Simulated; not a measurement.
The system is LuSb.

```
Lu Sb
1.0
     0.00000    3.03933    3.03933
     3.03933    0.00000    3.03933
     3.03933    3.03933    0.00000
Lu Sb
1 1
Direct
  0.00000 0.00000 0.00000
  0.50000 0.50000 0.50000
```

The cell is a database's computed one.

Base run:

* Program: an electronic-structure code
* Functional: RPBE
* Potentials or basis: all-electron LAPW, scalar-relativistic
* Cutoff: 220 eV (chosen from the basis error)
* Basis error allowed: 0.001 eV/atom
* k mesh: 8 × 8 × 8
* Occupations: fermi-dirac, width 0.05 eV
* Spin: no spin polarisation

Its results: pressure 2.5 GPa.

**Question.** The run is repeated on the same cell with these changes: functional from RPBE to r2SCAN. What comes out?

**Answer.** Pressure -0.1 GPa.

Of two timed runs behind this, the shorter needed 13 s of wall time and the longer 17 s, on one thread of Arm Neoverse V2 or Intel Xeon Platinum 8488C (Sapphire Rapids). Shared hosts; development build.
